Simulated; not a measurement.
**Al2Si2H4O9: which input changes reach the field gradients?**

Cell: a computed structure from the Materials Project (it need not be an observed phase).

```cif
data_Al2Si2H4O9
_symmetry_space_group_name_H-M 'Cc'
_symmetry_Int_Tables_number 9
_cell_length_a 9.0497
_cell_length_b 5.2327
_cell_length_c 14.9032
_cell_angle_alpha 90.000
_cell_angle_beta 99.211
_cell_angle_gamma 90.000
loop_
_atom_site_label
_atom_site_type_symbol
_atom_site_symmetry_multiplicity
_atom_site_Wyckoff_symbol
_atom_site_fract_x
_atom_site_fract_y
_atom_site_fract_z
Al1 Al 4 a 0.3328 0.0659 0.5020
Al3 Al 4 a 0.6684 0.0689 0.5021
Si5 Si 4 a 0.5644 0.2188 0.6885
Si7 Si 4 a 0.2360 0.2338 0.6896
H9 H 4 a 0.4207 0.6769 0.5886
H11 H 4 a 0.1077 0.0791 0.8838
H13 H 4 a 0.7896 0.1027 0.8731
H15 H 4 a 0.4640 0.1172 0.8783
O17 O 4 a 0.1361 0.9980 0.7199
O19 O 4 a 0.6796 0.9959 0.7351
O21 O 4 a 0.4121 0.1956 0.7361
O23 O 4 a 0.5232 0.1812 0.5794
O25 O 4 a 0.7177 0.7622 0.5798
O27 O 4 a 0.3249 0.7645 0.5766
O29 O 4 a 0.1778 0.8715 0.4368
O31 O 4 a 0.7897 0.8720 0.4378
O33 O 4 a 0.4840 0.9568 0.4388
```

One atom of each set is listed; the run and its k-mesh use a cell of 34 atoms with edges of 5.23, 5.23, 14.90 Å.

Reference run. Method: Kohn–Sham DFT, PBE, plane waves and PAW, scalar-relativistic, 420 eV cutoff, Γ-centred 5×5×2 k-points, Fermi–Dirac smearing 0.02 eV.

It gives V_zz (10²¹ V/m²) O29 13.06 (η 0.62), H11 4.44 (η 0.06), Si5 -1.27 (η 0.74), among others. Each of these runs changes the input as listed (caps on SCF iterations aside):

A. hamiltonian.xc: pbe → revpbe; accuracy: not typed → medium
B. basis.ecutrho_ratio: not typed → 4; total_charge: not typed → -1

Task: How does each run end, and how far do the gradients move?

Result: 

```tsv
run	O29 V_zz (η)	H11 V_zz (η)	Si5 V_zz (η)	largest change of a gradient tensor, all atoms	note
A	13.33 (0.62)	4.44 (0.06)	-1.27 (0.75)	0.27	converged; another functional
B	12.56 (0.64)	4.35 (0.06)	-1.20 (0.78)	0.51	converged; cell charge -1 on a uniform background; no gap left; odd number of electrons without spin polarisation
```

Run B moves them most, on O29 (V_zz from 13.06 to 12.56); against its own size the tensor moves most on Si7 among sites above 0.3 (by 0.09, V_zz from -0.94 to -0.85).

Run A changes hamiltonian.xc, accuracy together, so the table can't tell their shares apart.

Run B changes basis.ecutrho_ratio, total_charge together, so the table can't tell their shares apart.

On the reference run: The largest force is 0.3 eV/Å, so the atoms aren't at the calculated equilibrium and relaxing them would move these values.

Cost: 3 timed runs behind this (inputs of 34 atoms) took 41 to 50 s of wall time each, on one thread of AMD EPYC 9R45 (Zen 5). Launch command: `dft run input.yaml --threads 1 --pin off --max-ram 2560MiB --backend cpu --events-out ev --progress --plain --runs-dir out`. The hosts were shared, so the times are rough. The program was a development build.
